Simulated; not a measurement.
# PtS (P4_2/mmc): settings compared

One crystal, PtS, is run at these levels: PBE, PBE+D3(BJ), PBE+D3(BJ)-ATM, PBE+D4; tasks: relaxation of cell and atoms.

Everything below comes from runs of the program. Logs are shortened: lines on timing, memory, paths and dates and some standing lists are left out, and cuts for length are marked.

**1. The structure**

Symmetry: P4_2/mmc, No. 131, tetragonal system. The conventional cell has a = 3.494 Å, b = 3.494 Å, c = 6.116 Å, α = 90.00°, β = 90.00°, γ = 90.00°. Pt (site symmetry mmm) has 4 S at 2.32 Å as nearest neighbours. S (site symmetry -4m2) has 4 Pt at 2.32 Å as nearest neighbours.

The cell comes from a database or a generator and needn't be the stable form of this composition.

**2. Relaxation of cell and atoms, PBE**

input.yaml

```yaml
crystal:
  lattice:
    - [3.49446173, 0.0, 0.0]
    - [0.0, 3.49446173, 0.0]
    - [0.0, 0.0, 6.11629389]
  atoms:
    - { symbol: Pt, position: [0.0, 0.5, 0.0] }
    - { symbol: Pt, position: [0.5, 0.0, 0.5] }
    - { symbol: S, position: [0.0, 0.0, 0.25] }
    - { symbol: S, position: [0.0, 0.0, 0.75] }
hamiltonian:
  xc: pbe
  pseudopotentials: { kind: paw }
kpoints:
  mp_grid: { grid: [8, 8, 5] }
scf:
  occupations: { method: fermi_dirac, width: 0.05 }
output:
  forces: true
  stress: true
  eigenvalues: true
  write_density: true
  write_potential: true
  elf: true
  volumetric_format: npy
relax:
  f_tol: 0.01
  max_steps: 40
  cell: { stress_tol: 0.05 }
```

Potentials or basis: built-in PAW.

Launch:

```console
> dft run input.yaml --threads 2 --pin off --max-ram 5632MiB --backend cpu --events-out ev --progress --plain --runs-dir out
```

The log of the run:

```text
Warning: RAYON_NUM_THREADS=2 ignored (pool sized by the plan → 2); use --threads N
Engine: dft, x86_64-unknown-linux-gnu
Pseudopotentials: kind: paw
Pseudopotential: Pt, paw, valence charge 18, recommended cutoff 420 eV (normal), Pt.paw
Pseudopotential: S, paw, valence charge 6, recommended cutoff 420 eV (normal), S.paw
Functional definition: PBE
  parameter kappa = 0.804
  parameter beta = 0.06672455060314922
  exchange = pbe_x(kappa = kappa, mu = beta*pi^2/3)
  correlation = pbe_c(beta = beta)
Crystal: 4 atoms, lattice volume = 74.688 Å³
Basis set: ecut = 420 eV, 1449 PW (Γ), exchange–correlation on 48×48×90 points (8 copies of the dense FFT grid, shifted against one another)
Bands: 29, of which v1, the nominal top of the filled ones, is band 24 counted from 1 (23 counted from 0)
Symmetry: 16 space group operations
Space group: P42/mmc (ITA 131), of the structure as read, at distance tolerance 4.2e-5 Å
k-points: 45 of 320
Non-local potential: Pt, projectors of the file, l = 0: 3, l = 1: 2, l = 2: 2, l = 3: 1
Non-local potential: S, projectors of the file, l = 0: 2, l = 1: 2, l = 2: 2
PAW form: soft (Blöchl's): semilocal exchange-correlation on the pseudo side does not see the compensation charge
PAW one-centre angular grid: Pt, 590 points (default); XC on 64 Gauss nodes
PAW one-centre angular grid: S, 110 points (default); XC on 64 Gauss nodes
Initial density: superposition of atomic densities (neutral atoms: chi_scale 0, normalization atom), corrected by the library's trained network
Initial wavefunctions: pseudopotential atomic-orbital guess
Functional: x = pbe(κ = 0.804, μ = 0.2195149727645171), c = pbe(β = 0.06672455060314922)
SCF iter   1: F=—  HF=-26851.886133 eV  |F-HF|=—  |Δ(HF+E_count)|=         —  Δρ=3.30e-3  dr2=6.50e-3  ethr=1.77e-3  ⟨swp⟩=5.8  Hψ=5528  notcnv=0
preconditioner: auto → none  [insulator: Δε(μ)=0.485 eV  Ē_g=8.811 eV  σ=0.050 eV  W_gap=0.98  n_scr=16 (ndim 8)  ℏωp=24.3 eV  f_vac=0.014  D(μ)=0.01/eV (n_scr^D=0)  ε∞_Penn≈8.6]
SCF iter   2: F=—  HF=-26851.886946 eV  |F-HF|=—  |Δ(HF+E_count)|=   8.13e-4  Δρ=1.76e-3  dr2=1.90e-3  ethr=1.35e-5  ⟨swp⟩=2.1  Hψ=2445  notcnv=0  defer=2
SCF iter   3: F=—  HF=-26851.887099 eV  |F-HF|=—  |Δ(HF+E_count)|=   1.53e-4  Δρ=1.01e-3  dr2=6.20e-4  ethr=3.96e-6  ⟨swp⟩=2.0  Hψ=1928  notcnv=0  defer=2
SCF iter   4: F=—  HF=-26851.887228 eV  |F-HF|=—  |Δ(HF+E_count)|=   1.29e-4  Δρ=3.14e-4  dr2=3.67e-5  ethr=1.29e-6  ⟨swp⟩=2.2  Hψ=1810  notcnv=0  defer=2
SCF iter   5: F=—  HF=-26851.887409 eV  |F-HF|=—  |Δ(HF+E_count)|=   1.81e-4  Δρ=6.55e-5  dr2=1.49e-6  ethr=7.64e-8  ⟨swp⟩=2.0  Hψ=1916  notcnv=0  defer=2
SCF iter   6: F=-26851.887413 eV  HF=-26851.887413 eV  |F-HF|=1.64e-7  |Δ(HF+E_count)|=   4.02e-6  Δρ=1.22e-5  dr2=5.27e-8  ethr=2.08e-10  ⟨swp⟩=7.8  Hψ=8862  notcnv=0
SCF 1 converged in 6 iterations: F = -26851.887413 eV  dr2 = 5.27e-8
relax step   1: F+E_penalty+E_count = -26851.88741348 eV  Δ(F+E_penalty+E_count) = +0.000e0 eV  max|allowed force component| = 2.023e-28 eV/Å  Δτ_max = 0.0000 Å  P = +2.571 GPa  Ω = 74.688 Å³  (6 SCF iters, dr2 threshold 1.00e-7 eV, accepted)
Crystal: 4 atoms, lattice volume = 76.411 Å³
Basis set: ecut = 420 eV, 1497 PW (Γ), exchange–correlation on 48×48×90 points (8 copies of the dense FFT grid, shifted against one another)
Initial density: handed on by an earlier stage of this run
Initial wavefunctions: those handed on with the density
iter 1 solved again at ethr=9.37e-6 eV; its pass at ethr=3.10e-3 eV (dr2=4.50e-3 eV) is discarded
SCF iter   1: F=—  HF=-26851.899946 eV  |F-HF|=—  |Δ(HF+E_count)|=         —  Δρ=2.52e-3  dr2=5.42e-3  ethr=9.37e-6  ⟨swp⟩=2.1  Hψ=6660  notcnv=0
preconditioner: auto → Resta (q_TF=auto, 2.525 Å⁻¹)  ε∞=8.7  [insulator: Δε(μ)=0.429 eV  Ē_g=8.680 eV  σ=0.050 eV  W_gap=0.96  n_scr=20 (ndim 8)  ℏωp=24.0 eV  f_vac=0.016  D(μ)=0.01/eV (n_scr^D=0)  ε∞_Penn≈8.7]
SCF iter   2: F=—  HF=-26851.898942 eV  |F-HF|=—  |Δ(HF+E_count)|=   1.00e-3  Δρ=9.77e-4  dr2=2.93e-4  ethr=9.37e-6  ⟨swp⟩=2.0  Hψ=1894  notcnv=0
SCF iter   3: F=—  HF=-26851.899105 eV  |F-HF|=—  |Δ(HF+E_count)|=   1.63e-4  Δρ=4.91e-4  dr2=8.38e-5  ethr=6.11e-7  ⟨swp⟩=1.0  Hψ=1305  notcnv=0
SCF iter   4: F=—  HF=-26851.899147 eV  |F-HF|=—  |Δ(HF+E_count)|=   4.20e-5  Δρ=6.41e-5  dr2=3.40e-6  ethr=1.75e-7  ⟨swp⟩=2.8  Hψ=2329  notcnv=0
SCF iter   5: F=-26851.899151 eV  HF=-26851.899150 eV  |F-HF|=1.90e-7  |Δ(HF+E_count)|=   3.50e-6  Δρ=1.63e-5  dr2=1.85e-7  ethr=8.33e-10  ⟨swp⟩=10.2  Hψ=9393  notcnv=0
SCF 2 converged in 5 iterations: F = -26851.899151 eV  dr2 = 1.85e-7
relax step   2: F+E_penalty+E_count = -26851.89915051 eV  Δ(F+E_penalty+E_count) = -1.174e-2 eV  max|allowed force component| = 4.733e-30 eV/Å  Δτ_max = 0.0000 Å  P = -0.161 GPa  Ω = 76.411 Å³  energy of the carried Pulay correction = -4.571e-4 eV  (5 SCF iters, dr2 threshold 4.00e-7 eV, accepted)
Crystal: 4 atoms, lattice volume = 76.238 Å³
iter 1 solved again at ethr=3.23e-7 eV; its pass at ethr=3.10e-3 eV (dr2=1.55e-4 eV) is discarded
SCF iter   1: F=—  HF=-26851.899513 eV  |F-HF|=—  |Δ(HF+E_count)|=         —  Δρ=4.22e-4  dr2=9.74e-5  ethr=3.23e-7  ⟨swp⟩=3.0  Hψ=6555  notcnv=0
preconditioner: auto → Resta (q_TF=auto, 2.526 Å⁻¹)  ε∞=8.7  [insulator: Δε(μ)=0.417 eV  Ē_g=8.682 eV  σ=0.050 eV  W_gap=0.95  n_scr=20 (ndim 8)  ℏωp=24.1 eV  f_vac=0.015  D(μ)=0.01/eV (n_scr^D=0)  ε∞_Penn≈8.7]
SCF iter   2: F=—  HF=-26851.899593 eV  |F-HF|=—  |Δ(HF+E_count)|=   8.02e-5  Δρ=1.97e-4  dr2=9.04e-6  ethr=2.03e-7  ⟨swp⟩=2.2  Hψ=1891  notcnv=0
SCF iter   3: F=—  HF=-26851.899596 eV  |F-HF|=—  |Δ(HF+E_count)|=   3.53e-6  Δρ=8.87e-5  dr2=2.52e-6  ethr=1.88e-8  ⟨swp⟩=1.3  Hψ=1373  notcnv=0
SCF iter   4: F=-26851.899598 eV  HF=-26851.899597 eV  |F-HF|=6.57e-8  |Δ(HF+E_count)|=   1.16e-6  Δρ=1.14e-5  dr2=1.19e-7  ethr=4.92e-10  ⟨swp⟩=6.4  Hψ=8604  notcnv=0
SCF 3 converged in 4 iterations: F = -26851.899598 eV  dr2 = 1.19e-7
relax step   3: F+E_penalty+E_count = -26851.89959751 eV  Δ(F+E_penalty+E_count) = -4.470e-4 eV  max|allowed force component| = 8.327e-17 eV/Å  Δτ_max = 0.0000 Å  P = -0.009 GPa  Ω = 76.238 Å³  energy of the carried Pulay correction = -4.238e-4 eV  (4 SCF iters, dr2 threshold 2.36e-7 eV, accepted)
Initial wavefunctions: pseudopotential atomic-orbital guess (no wavefunctions were taken with the density)
iter 1 solved again at ethr=1.54e-7 eV; its pass at ethr=3.10e-3 eV (dr2=7.37e-5 eV) is discarded
SCF iter   1: F=—  HF=-26851.899896 eV  |F-HF|=—  |Δ(HF+E_count)|=         —  Δρ=6.10e-5  dr2=3.88e-7  ethr=1.54e-7  ⟨swp⟩=3.0  Hψ=8946  notcnv=0
preconditioner: auto → Resta (q_TF=auto, 2.526 Å⁻¹)  ε∞=8.7  [insulator: Δε(μ)=0.417 eV  Ē_g=8.683 eV  σ=0.050 eV  W_gap=0.95  n_scr=20 (ndim 8)  ℏωp=24.1 eV  f_vac=0.015  D(μ)=0.01/eV (n_scr^D=0)  ε∞_Penn≈8.7]
SCF iter   2: F=—  HF=-26851.900005 eV  |F-HF|=—  |Δ(HF+E_count)|=   1.09e-4  Δρ=3.10e-5  dr2=1.24e-7  ethr=8.09e-10  ⟨swp⟩=2.4  Hψ=2189  notcnv=0
SCF iter   3: F=—  HF=-26851.900009 eV  |F-HF|=—  |Δ(HF+E_count)|=   4.20e-6  Δρ=2.97e-6  dr2=9.07e-9  ethr=2.59e-10  ⟨swp⟩=2.1  Hψ=2286  notcnv=0
SCF iter   4: F=—  HF=-26851.900009 eV  |F-HF|=—  |Δ(HF+E_count)|=   6.52e-9  Δρ=9.35e-7  dr2=8.49e-10  ethr=1.89e-11  ⟨swp⟩=2.0  Hψ=1861  notcnv=0
SCF iter   5: F=—  HF=-26851.900009 eV  |F-HF|=—  |Δ(HF+E_count)|=   1.46e-9  Δρ=4.32e-7  dr2=1.87e-10  ethr=1.77e-12  ⟨swp⟩=2.0  Hψ=1994  notcnv=0
SCF iter   6: F=-26851.900009 eV  HF=-26851.900009 eV  |F-HF|=3.27e-11  |Δ(HF+E_count)|=  1.82e-11  Δρ=1.35e-7  dr2=1.55e-11  ethr=1.00e-12  ⟨swp⟩=4.1  Hψ=6308  notcnv=0
SCF 4 converged in 6 iterations: F = -26851.900009 eV  dr2 = 1.55e-11
relax step   4: F+E_penalty+E_count = -26851.90000928 eV  Δ(F+E_penalty+E_count) = -4.118e-4 eV  max|allowed force component| = 8.327e-17 eV/Å  Δτ_max = 0.0000 Å  P = -0.011 GPa  Ω = 76.238 Å³  stress off target by 1.38e-2 GPa  SCF on the basis re-selected at this cell (its energy is not comparable with the rows above)  (6 SCF iters)
basis re-selected at this cell: Δ(F+E_penalty+E_count) = -4.118e-4 eV, ΔP = -0.002 GPa vs the last step (what re-selecting the basis moved, of the pressure what is left beyond the Pulay correction that the steps carried, after the strain that the cell walked since its last selection, with what the two solves' SCF thresholds leave and, on support functions, any second-order correction that the steps lacked; it is no measure of the basis error at this ecutwfc). This SCF's stress stands 1.38e-2 GPa from its target on what of the cell is left free (relax.cell.stress_tol is 5.00e-2 GPa) and its largest allowed force component is 8.33e-17 eV/Å (relax.f_tol is 1.00e-2 eV/Å): within both
SCF converged after 6 iterations
Free energy (F): -26851.900009 eV
Harris-Foulkes:  -26851.900009 eV  (|F-HF|=3.27e-11)
Internal energy: -26851.899819 eV  (E = F + TS)
E sigma→0 (E₀):  -26851.899914 eV
Entropy (-TS):   -0.000190 eV (-0.048 meV/atom)
Fermi energy:    12.084868 eV
--- Per-component energies (eV) ---
  E_band       = -601.642284
  E_kinetic    = 1492.874786
  E_local      = -4921.997425  (includes V_loc(G=0)·N_el)
  E_nonlocal   = 455.340267
  E_hartree    = 1870.934331
  E_xc         = -718.262689
  E_vxc        = -781.213585  (∫ρ·V_xc dr)
  E_paw        = -20109.278502  (= ΣΔE_a)
  E_vpaw       = -588.515529  (= ΣTr[D̂ρ^β])
  E_aug_tail   = 0.000375  (compensation charges beyond the density's cutoff)
  E_ewald      = -4921.510963
  E_smearing   = -0.000190  (= −TS)
  E_closure    = -0.000000  (closes the sum)
  Σ components = -26851.900009   (vs F -26851.900009, Δ=0.00e0)
--- Forces (eV/Å), atoms counted from 1 ---
  atom   1  Pt    -0.00000000     0.00000000     0.00000000
  atom   2  Pt     0.00000000     0.00000000     0.00000000
  atom   3  S      0.00000000     0.00000000     0.00000000
  atom   4  S      0.00000000     0.00000000    -0.00000000
  max |Σ_I F_I| component: 4.89e-29 eV/Å
--- Stress (GPa, compression-positive) ---
       -0.009091       0.000000       0.000000
        0.000000      -0.009091       0.000000
        0.000000       0.000000      -0.013849
  P = ⅓ Tr σ = -0.0107 GPa (-0.107 kbar)
--- Band table (eV; the first three rows and the last of 45) ---
  k-point 0: bands = ["-86.1990", "-86.1989", "-40.7578", "-40.7578", "-40.6616", "-40.6527", "-39.8989", "-39.8989", "-3.4018", "-1.2869", "3.2295", "5.7300", "5.7300", "7.7706", "8.6792", "9.1070", "9.1293", "9.1293", "9.7850", "9.7869", "9.7869", "10.0895", "10.0917", "10.5141", "15.2172", "15.2172", "15.3640", "17.1132", "18.8259"]
  k-point 1: bands = ["-86.1990", "-86.1989", "-40.7578", "-40.7578", "-40.6607", "-40.6535", "-39.8989", "-39.8989", "-3.2638", "-1.6108", "3.7585", "5.7491", "5.7491", "7.4598", "8.7082", "8.7082", "8.7637", "9.0027", "9.8130", "9.9634", "10.0610", "10.2335", "10.4244", "10.4244", "14.6022", "14.6022", "15.9213", "17.3174", "18.6750"]
  k-point 2: bands = ["-86.1990", "-86.1989", "-40.7578", "-40.7578", "-40.6585", "-40.6558", "-39.8989", "-39.8989", "-2.8646", "-2.2615", "4.9882", "5.7819", "5.7819", "6.3995", "8.3584", "8.3584", "8.9493", "8.9899", "9.7397", "9.8238", "9.8874", "9.9821", "11.3109", "11.3109", "13.5782", "13.5782", "16.9737", "17.6001", "18.3520"]
  k-point 44: bands = ["-86.1985", "-86.1985", "-40.7760", "-40.7745", "-40.6541", "-40.6541", "-39.9095", "-39.9088", "-1.6889", "-1.6594", "5.4750", "5.4750", "6.1790", "6.3584", "6.5702", "6.5702", "8.9445", "9.3676", "9.5140", "9.5140", "10.6790", "10.6790", "11.6650", "11.6650", "13.0253", "13.9756", "14.6886", "15.9249", "17.7583"]
--- Relaxed structure (3 steps of the walk, 3 accepted, 1 SCFs on fresh bases) ---
  F+E_penalty+E_count = -26851.90000928 eV   max|allowed force component| = 8.327e-17 eV/Å   (the final SCF, on the basis selected at the relaxed cell)
  cell:  # Å, volume = 76.2381 Å³
    - [3.5317477904421692, 3.196203792019758e-34, 0.0]
    - [3.196203792019758e-34, 3.5317477904421692, 0.0]
    - [0.0, 0.0, 6.112128777546248]
  atoms:
    - { symbol: Pt, position: [5.489849163527606e-35, 0.5000000000000001, 0.0] }
    - { symbol: Pt, position: [0.5000000000000001, -1.009163449177877e-36, 0.5000000000000001] }
    - { symbol: S, position: [-2.777217812137496e-35, -7.938752466865902e-37, 0.25000000000000006] }
    - { symbol: S, position: [-2.777217812137496e-35, 2.6507359931738695e-36, 0.75] }
```

It took 7.1 s on 2 threads of Intel Xeon Platinum 8488C (Sapphire Rapids), shared host; peak memory 0.45 GiB.

Results:

* Free energy: -26851.9000 eV
* Relaxed volume: 19.06 Å³/atom
* Relaxed cell: a = 3.532 Å, b = 3.532 Å, c = 6.112 Å, α = 90.00°, β = 90.00°, γ = 90.00°
* Space group after relaxing (to 0.05 Å): P4_2/mmc (No. 131)
* Energy gained by relaxing: 3.1 meV/atom
* Ionic steps: 4
* Pressure after relaxing: 0.0 GPa
* Band gap on the k mesh: 0.42 eV, direct

The path:
```tsv
step	energy change (eV)	largest force (eV/Å)	volume (Å³)
1	0.0000	0.0000	74.69
2	-0.0117	0.0000	76.41
3	-0.0122	0.0000	76.24
4	-0.0126	0.0000	76.24
```

Final structure:
```
Pt S
1.0
     3.53175    0.00000    0.00000
     0.00000    3.53175    0.00000
     0.00000    0.00000    6.11213
Pt S
2 2
Direct
  0.00000 0.50000 0.00000
  0.50000 0.00000 0.50000
  0.00000 0.00000 0.25000
  0.00000 0.00000 0.75000
```

Levels at points of the mesh, in eV from the valence-band top:
```csv
k point,band 20,band 21,band 22,band 23,band 24,band 25,band 26,band 27,band 28,band 29
"(0.00, 0.00, 0.00)",-2.04,-2.04,-1.73,-1.73,-1.31,3.39,3.39,3.54,5.29,7.00
"(0.00, -0.50, 0.00)",-2.20,-1.98,-0.86,-0.40,-0.33,1.55,2.65,2.76,4.98,7.23
"(-0.50, -0.50, 0.00)",-2.23,-2.23,-1.76,0.00,0.00,0.42,1.47,4.13,5.83,5.83
```

Caveat: odd divisions of the mesh miss points on the zone boundary, where band edges often lie, so the gap on the mesh can be too wide; the plane-wave basis is chosen anew once the cell has moved, so the energies of steps on either side of that aren't comparable; spin-orbit coupling is left out, which moves the levels of the heavy elements. PBE gaps usually lie below the measured ones, often by a third to a half.

**3. Relaxation of cell and atoms, PBE+D3(BJ)**

input.yaml, as its differences from that of step 2:

```diff
@@ -13,2 +13,3 @@
   pseudopotentials: { kind: paw }
+  dispersion: d3bj
 kpoints:
@@ -21,6 +22,2 @@
   eigenvalues: true
-  write_density: true
-  write_potential: true
-  elf: true
-  volumetric_format: npy
 relax:
```

Potentials or basis: built-in PAW.

Launch:

```console
> dft run input.yaml --threads 2 --pin off --max-ram 5632MiB --backend cpu --events-out ev --progress --plain --runs-dir out
```

It took 7.1 s on 2 threads of Intel Xeon Platinum 8488C (Sapphire Rapids), shared host; peak memory 0.45 GiB.

It converged, with:

```yaml
Free_energy: -26853.7575 eV
Relaxed_volume: 18.44 Å³/atom
Relaxed_cell: a = 3.474 Å, b = 3.474 Å, c = 6.114 Å, α = 90.00°, β = 90.00°, γ = 90.00°
Space_group_after_relaxing_to_0.05_Å: P4_2/mmc (No. 131)
Energy_gained_by_relaxing: 1.1 meV/atom
Ionic_steps: 4
Pressure_after_relaxing: 0.0 GPa
Band_gap_on_the_k_mesh: 0.50 eV, direct
```

The path:
```csv
step,energy change (eV),largest force (eV/Å),volume (Å³)
1,0.0000,0.0000,74.69
2,-0.0048,0.0000,73.67
3,-0.0049,0.0000,73.78
4,-0.0046,0.0000,73.78
```

Final structure:
```
Pt S
1.0
     3.47368    0.00000    0.00000
     0.00000    3.47368    0.00000
     0.00000    0.00000    6.11413
Pt S
2 2
Cartesian
  0.0000 1.7368 0.0000
  1.7368 0.0000 3.0571
  0.0000 0.0000 1.5285
  0.0000 0.0000 4.5856
```

Levels at points of the mesh, in eV from the valence-band top:
| k point | band 21 | band 22 | band 23 | band 24 | band 25 | band 26 | band 27 | band 28 |
| --- | --- | --- | --- | --- | --- | --- | --- | --- |
| (0.00, 0.00, 0.00) | -2.14 | -1.94 | -1.83 | -1.52 | 3.47 | 3.47 | 3.72 | 5.25 |
| (0.00, -0.50, 0.00) | -2.13 | -0.96 | -0.44 | -0.34 | 1.33 | 2.66 | 2.84 | 5.06 |
| (-0.50, -0.50, 0.00) | -2.32 | -1.93 | 0.00 | 0.00 | 0.50 | 1.31 | 4.32 | 5.89 |

Caveat: odd divisions of the mesh miss points on the zone boundary, where band edges often lie, so the gap on the mesh can be too wide; the plane-wave basis is chosen anew once the cell has moved, so the energies of steps on either side of that aren't comparable; spin-orbit coupling is left out, which moves the levels of the heavy elements. A k mesh can miss the band edges.

[end of part 1 of 2]
